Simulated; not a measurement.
One relaxed cell of TlF at several levels

A database entry relaxed whole under r2SCAN at zero pressure (Pbcm, No. 57):

```
CELL_PARAMETERS angstrom
6.21853 0.00000 0.00000
0.00000 5.59355 0.00000
0.00000 0.00000 5.03526
ATOMIC_POSITIONS crystal
Tl 0.25263 0.00857 0.25000
Tl 0.74737 0.99143 0.75000
Tl 0.25263 0.49143 0.75000
Tl 0.74737 0.50857 0.25000
F 0.86582 0.08014 0.25000
F 0.13418 0.91986 0.75000
F 0.86582 0.41986 0.75000
F 0.13418 0.58014 0.25000
```

Its volume is 21.89 Å³ an atom, +1.0 % against the entry's 21.68, a cell as deposited in COD (2000).

Single points on this cell with plane-wave PAW DFT (r2SCAN 500 eV, hybrids 420 eV; fermi-dirac occupations of width 0.020 eV; no moments): r2SCAN on a 6×6×6 Γ-centred mesh; r2SCAN with spin-orbit coupling on a 4×4×6 Γ-centred mesh; HSE06 on a 4×4×4 Γ-centred mesh; PBE0 on a 4×4×4 Γ-centred mesh.

**Question.** How do gap, pressure and charges move from level to level?

**Answer.** The runs give:

| level | gap (eV), or kind | pressure (GPa) | Bader charge of Tl (e) | Bader charge of F (e) |
| --- | --- | --- | --- | --- |
| r2SCAN | 3.46 | 0.0 | +0.80 | -0.80 |
| r2SCAN with spin-orbit coupling | 3.29 | -0.2 | +0.79 | -0.79 |
| HSE06 | its mesh misses the band edges | 1.4 | +0.82 | -0.82 |
| PBE0 | its mesh misses the band edges | 1.2 | +0.82 | -0.82 |

Under r2SCAN the gap is 3.46 eV, over mesh and band path. Spin-orbit coupling moves the r2SCAN gap by -0.17 eV.

Caveats: the relaxation kept the start's symmetry; hybrid pressures are good to a few tenths of a GPa; pressure is positive in compression.

Run times: 5 timed runs behind this (inputs of 8 atoms) needed 2.8 to 13 min of wall time each (median 6.8 min), on 2 threads of Arm Neoverse N1. Launch command: `dft run input.yaml --threads 2 --pin off --max-ram 5632MiB --backend cpu --events-out ev --progress --plain --runs-dir out`. The hosts were shared, and the program was a development build.
